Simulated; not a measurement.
SrFeO2, settings compared

The command:

```bash
dft run input.yaml --threads 1 --pin off --max-ram 2560MiB --backend cpu --events-out ev --progress --plain --runs-dir out
```

Input:

```yaml
crystal:
  lattice:
    - [3.970672, 0.0, 0.0]
    - [0.0, 3.970672, 0.0]
    - [0.0, 0.0, 3.45705]
  atoms:
    - { symbol: Sr, position: [0.5, 0.5, 0.5] }
    - { symbol: Fe, position: [0.0, 0.0, 0.0] }
    - { symbol: O, position: [0.5, 0.0, 0.0] }
    - { symbol: O, position: [0.0, 0.5, 0.0] }
  symmetry: { tolerance: 0.0003 }
kpoints:
  mp_grid: { grid: [5, 5, 5], shift: [0, 0, 0] }
magnetization:
  spin_polarized: false
scf:
  occupations: { method: cold, width: 0.0348 }
hamiltonian:
  pseudopotentials: { kind: paw }
  xc: r2scan
basis:
  ecutwfc: 500
output:
  forces: true
  stress: true
  eigenvalues: true
  write_density: true
  write_potential: true
  elf: true
  volumetric_format: npy
```

Origin of the cell: a database entry, scaled a little.

Output of this run (shortened):

```
SCF iter   1: F=—  HF=-9179.777756 eV  Δρ=2.13e-2  dr2=6.88e-2  dr2_τ=1.41e-1
SCF iter   2: F=—  HF=-9179.968082 eV  S|Δr|=    0.00e0  Δρ=1.57e-2  dr2=4.99e-2  dr2_τ=2.91e-3  defer=3
SCF iter   3: F=—  HF=-9179.975401 eV  S|Δr|=    0.00e0  Δρ=1.01e-2  dr2=3.57e-2  dr2_τ=8.30e-4  defer=3
SCF iter   4: F=—  HF=-9179.971934 eV  S|Δr|=    0.00e0  Δρ=4.09e-3  dr2=2.88e-3  dr2_τ=2.62e-4  defer=3
SCF iter   5: F=—  HF=-9179.971806 eV  S|Δr|=    0.00e0  Δρ=1.19e-3  dr2=4.95e-4  dr2_τ=2.82e-5  defer=3
SCF iter   6: F=—  HF=-9179.971913 eV  S|Δr|=    0.00e0  Δρ=6.19e-4  dr2=1.90e-4  dr2_τ=8.63e-6  defer=3
SCF iter   7: F=—  HF=-9179.971894 eV  S|Δr|=    0.00e0  Δρ=2.20e-4  dr2=2.16e-5  dr2_τ=2.84e-6  defer=3
SCF iter   8: F=—  HF=-9179.971886 eV  S|Δr|=    0.00e0  Δρ=1.24e-4  dr2=7.76e-6  dr2_τ=9.86e-8  defer=3
SCF iter   9: F=—  HF=-9179.971885 eV  S|Δr|=    0.00e0  Δρ=2.59e-5  dr2=2.53e-7  dr2_τ=1.05e-8  defer=3
SCF iter  10: F=—  HF=-9179.971885 eV  S|Δr|=    0.00e0  Δρ=2.25e-5  dr2=2.59e-7  dr2_τ=6.48e-9
SCF iter  11: F=-9179.971885 eV  HF=-9179.971885 eV  S|Δr|=    0.00e0  Δρ=7.60e-6  dr2=3.05e-8  dr2_τ=9.84e-10
SCF 1 converged in 11 iterations: F = -9179.971885 eV  dr2 = 3.05e-8
SCF converged after 11 iterations
Stability not checked: this state was not tested for a lower state beside it, because cold or Methfessel-Paxton smearing, or corrected tetrahedra, fill the levels in a way that the test cannot read (fill_not_monotonic; […]
Free energy (F): -9179.971885 eV
Harris-Foulkes:  -9179.971885 eV  (|F-HF|=2.11e-8)
Internal energy: -9179.970417 eV  (E = F + TS)
E sigma→0 (E₀):  -9179.971396 eV
Entropy (-TS):   -0.001468 eV (-0.367 meV/atom)
Fermi energy:    10.485557 eV
--- Per-component energies (eV) ---
  E_band       = -408.140931
  E_kinetic    = 943.813077
  E_local      = -4121.532439  (includes V_loc(G=0)·N_el)
  E_nonlocal   = 520.008700
  E_hartree    = 1601.489751
  E_xc         = -422.486959
  E_vxc        = -554.881600  (∫ρ·V_xc dr)
  E_paw        = -4412.078338  (= ΣΔE_a)
  E_vpaw       = -433.174854  (= ΣTr[D̂ρ^β])
  E_aug_tail   = 0.002245  (compensation charges beyond the density's cutoff)
  E_vtau       = 34.634844  (kinetic-family band-sum trace: ∫τ·v_τ [+ j·A + Jᵃ·Aᵃ] dr)
  E_ewald      = -3288.687061
  E_core_change = -0.499393  (= ΣΔE_core)
  E_smearing   = -0.001468  (= −TS)
  Σ components = -9179.971885   (vs F -9179.971885, Δ=0.00e0)
--- Forces (eV/Å), atoms counted from 1 ---
  atom   1  Sr     0.000000     0.000000     0.000000
  atom   2  Fe    -0.000000    -0.000000     0.000000
  atom   3  O      0.000000     0.000000     0.000000
  atom   4  O      0.000000    -0.000000     0.000000
  max |Σ_I F_I| component: 0.0 eV/Å
--- Stress (GPa, compression-positive) ---
      -18.772659       0.000000       0.000000
        0.000000     -18.772659       0.000000
        0.000000       0.000000      -1.084843
  P = ⅓ Tr σ = -12.8767 GPa (-128.767 kbar)
```

The same input was run again with these changes:

1. `accuracy` default → high
2. `scf.n_extra_bands` default → 16; `scf.algorithm` default → density_mixing
3. `kpoints.mp_grid.grid` [5, 5, 5] → [2, 2, 2]
4. `kpoints.mp_grid.shift` [0, 0, 0] → [0.5, 0.5, 0.5]; `basis.ecutwfc` 500 → "29.4 Ry"; `scf.occupations.width` 0.0348 → default; `scf.occupations.method` cold → tetrahedron_uncorrected

```json
{"run": "base", "end": "converged", "SCF iterations": "11", "P (GPa)": "-12.88", "max force component (eV/Å)": "0.000", "gap on mesh (eV)": "none", "moment (μB)": "–", "ΔE(σ→0) (meV/atom)": "0"}
{"run": "1", "end": "converged", "SCF iterations": "14", "P (GPa)": "-12.88", "max force component (eV/Å)": "0.000", "gap on mesh (eV)": "none", "moment (μB)": "–", "ΔE(σ→0) (meV/atom)": "0.00"}
{"run": "2", "end": "converged", "SCF iterations": "11", "P (GPa)": "-12.88", "max force component (eV/Å)": "0.000", "gap on mesh (eV)": "none", "moment (μB)": "–", "ΔE(σ→0) (meV/atom)": "0.00"}
{"run": "3", "end": "converged", "SCF iterations": "11", "P (GPa)": "-10.18", "max force component (eV/Å)": "0.000", "gap on mesh (eV)": "none", "moment (μB)": "–", "ΔE(σ→0) (meV/atom)": "75.31"}
{"run": "4", "end": "converged", "SCF iterations": "11", "P (GPa)": "-12.29", "max force component (eV/Å)": "0.000", "gap on mesh (eV)": "none", "moment (μB)": "–", "ΔE(σ→0) (meV/atom)": "27.67"}
```

Energies are compared only where functional, datasets, charge and starting cell are the same.

Not properties of the system: run 3 (too coarse or loose: `kpoints.mp_grid.grid` = [2, 2, 2]).

Caveats of the base run: no spin polarisation, so a magnetic state may lie lower; the k mesh is coarse if the cell is a metal.

Run 4: the cutoff lies below the datasets' advice.

The base run took 6.6 s on 1 thread of Arm Neoverse V2, on a shared host, peak memory 0.48 GiB, from the program's own first density.
